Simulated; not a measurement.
**Random displacements in NbN**

All numbers below come from an electronic-structure code, DFT PBE, scalar-relativistic, plane waves, PAW. The runs took a 420 eV cutoff, a Γ-centred 18×18×10 mesh and Gaussian smearing (0.15 eV). No spin polarisation. Energies are free energies at this smearing, counted from the undisturbed cell; pressure is positive in compression.

Reference structure (relaxed at this level; this form isn't the usual structure):

```
Nb N
1.0
     2.98333    0.00000    0.00000
    -1.49166    2.58364    0.00000
     0.00000    0.00000    5.56874
Nb N
2 2
Direct
  0.33333 0.66667 0.25000
  0.66667 0.33333 0.75000
  0.00000 0.00000 0.00000
  0.00000 0.00000 0.50000
```

The atoms are displaced (Å, in the unstrained cell):

| atom | ux | uy | uz |
| --- | --- | --- | --- |
| Nb1 | 0.254 | 0.138 | 0.437 |
| Nb2 | 0.054 | 0.063 | -0.283 |
| N3 | -0.677 | 0.020 | -0.279 |
| N4 | 0.369 | -0.220 | 0.125 |

Strain (Voigt, engineering shear): (0.0051, 0.0092, -0.0008, 0.0113, -0.0045, -0.0228).

(1) What are the energy change, the stress and the forces?

Answers

(1) ΔE = 1630.7 meV/atom; stress (xx, yy, zz, yz, xz, xy; compression positive) (73.39, 82.31, 71.61, -18.90, 13.16, 3.90) GPa.
| atom | Fx (eV/Å) | Fy | Fz |
| --- | --- | --- | --- |
| Nb1 | 1.32 | -2.35 | -10.13 |
| Nb2 | -0.89 | -3.30 | 8.72 |
| N3 | 1.95 | -2.14 | 4.12 |
| N4 | -2.38 | 7.79 | -2.70 |

Cost: 1 run of about 0.96 core-minutes, on AMD EPYC 9R45 (Zen 5) (shared hosts).